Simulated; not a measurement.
FeNi (Tetrataenite):

```
Ni Fe
1.0
     2.53300    0.00000    0.00000
     0.00000    2.53300    0.00000
     0.00000    0.00000    3.58200
Ni Fe
1 1
Direct
  0.50000 0.50000 0.50000
  0.00000 0.00000 0.00000
```

Base run:

| Item | Value |
| --- | --- |
| Program | unnamed code |
| Functional | PBE |
| Potentials or basis | built-in PAW |
| Cutoff | 420 eV (not typed: the program's choice for these potentials) |
| k mesh | 10 × 10 × 8 |
| Occupations | fermi-dirac, width 0.05 eV |
| Spin | no spin polarisation |

Its results: band gap on the k mesh none (metal or under the smearing width); pressure -16.9 GPa.

Q: The run is repeated on the same cell with these changes: spin from no spin polarisation to collinear spin, antiferromagnetic start. What comes out?

A: Band gap on the k mesh none (metal or under the smearing width); pressure -2.5 GPa; net moment -3.31 μB per cell; site moments Ni -0.70; Fe -2.71 μB.

Caveats: the starting moments weren't kept (some runs).

Of two timed runs behind this (PBE single point; inputs of 2 atoms), the shorter took 0.74 s of wall time and the longer 3.8 s, on 2 threads of Intel Xeon 6975P-C (Granite Rapids). The hosts were shared, so the times are rough. The program was a development build.
